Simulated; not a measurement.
One structure, 3 elements: FeSb2, Sb2Ru, Sb2Os

Plane-wave DFT with scalar-relativistic PAW potentials, cutoff 420 eV, Γ-centred meshes chosen by cell and gap, Gaussian smearing with energies taken to zero width. Every cell was relaxed (cell and atoms) in a run of its own, within the symmetry of its start. Functional: PBE.

All members share space group Pnnm and the same sites; only the element on one set of sites changes (Fe, Ru, Os). Members needn't be the stable form of their composition. Energies over the elements, where given, are against the elements' standard states in the same functional (H₂, N₂, O₂ and halogens uncorrected, Hg as a solid). The first member:

Space group Pnnm (No. 58). a = 5.760 Å, b = 6.513 Å, c = 3.310 Å, α = 90.00°, β = 90.00°, γ = 90.00°
```
atom site symmetry x y z
  Fe    2a     ..2/m  0.0000  0.0000  0.0000
  Sb    4g       ..m  0.1979  0.3549  0.0000
```

```csv
compound,V (Å³/atom),a (Å),b (Å),c (Å),gap on mesh (eV),energy over elements (eV/atom),largest moment (μB)
FeSb2,20.70,5.760,6.513,3.310,0.00,-0.019,1.07
Sb2Os,22.06,6.015,6.763,3.254,0.35,0.009,no spin
```

Predict the member with Ru.

V (Å³/atom) 21.86, a (Å) 6.024, b (Å) 6.749, c (Å) 3.226, gap on mesh (eV) 0.00, energy over elements (eV/atom) -0.224, largest moment (μB) no spin. Interpolating linearly in period between Fe and Os would give 21.38 Å³/atom (2.2 % too small), with -0.005 eV/atom over the elements. Over the whole series the volume grows at each step down the group; a gap opens only for Os (gaps under about 0.1 eV aren't resolved; a zero can be real, or an error of the semilocal functional, which closes small gaps); binding against the elements is strongest for Ru. Os is hardly larger than Ru here (22.06 against 21.86 Å³/atom), as one expects from the lanthanide contraction and relativistic shrinking of 6s.

Spin-orbit coupling is left out, which matters for the bands of heavy elements. Only parallel moments were tried here. Magnetic cells started from one order each; another order can shift an energy by tens of meV per atom.

Timing: 7 timed runs behind this took 5.1 s to 2.4 min of wall time each (median 18 s), on 1 to 4 threads of Intel Xeon 6975P-C (Granite Rapids), where recorded. Launch command of the longest: `dft run input.yaml --threads 1 --pin off --max-ram 2560MiB --backend cpu --events-out ev --progress --plain --runs-dir out`. Some hosts were shared, so the times are rough. The program was a development build.
